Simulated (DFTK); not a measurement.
The system is HgTe.

```
CELL_PARAMETERS angstrom
0.00000 3.18000 3.18000
3.18000 0.00000 3.18000
3.18000 3.18000 0.00000
ATOMIC_POSITIONS crystal
Hg 0.00000 0.00000 0.00000
Te 0.50000 0.50000 0.50000
```

Measurements of this composition are mostly on another form, of space group No. 216.

- Program: DFTK 0.8.2
- Task: single point
- Functional: PBE
- Potentials or basis: dojo.nc.sr.pbe.v0_4_1.standard.upf (PBE)
- Cutoff: 1088 eV
- k mesh: 7 × 7 × 7
- Occupations: fermi-dirac, width 0.05 eV
- Spin: no spin polarisation

On this cell: pressure -3.7 GPa; largest force zero by symmetry; band gap on the k mesh none (metal or under the smearing width).

The same run follows on a disturbed copy (atoms moved at random, drawn with an rms of 0.05 Å):

```
Hg Te
1.0
     0.00000    3.18000    3.18000
     3.18000    0.00000    3.18000
     3.18000    3.18000    0.00000
Hg Te
1 1
Direct
  0.98352 0.01582 0.01322
  0.50324 0.50903 0.48898
```

Problem. What does the disturbed cell give?

Solution. The energy (extrapolated to zero smearing) moves by +2.0 meV/atom; pressure -3.6 GPa; largest force 0.074 eV/Å; band gap on the k mesh none (metal or under the smearing width).

Forces in eV/Å, atoms in the order of the input:
```
Hg  -0.068 -0.009  0.025
Te   0.068  0.009 -0.025
```

Stress tensor (GPa, compression positive):
```
-3.45 -0.01  0.01
-0.01 -3.72  0.00
 0.01  0.00 -3.68
```

Of two timed runs behind this (PBE single point; inputs of 2 atoms), the shorter took 5.4 min of wall time and the longer 28 min, on one thread of Intel Xeon 6975P-C (Granite Rapids) or Intel Xeon Platinum 8259CL (Skylake/Cascade Lake). Launch command: `julia --threads=1 run.jl`. The hosts were shared, so the times are rough.
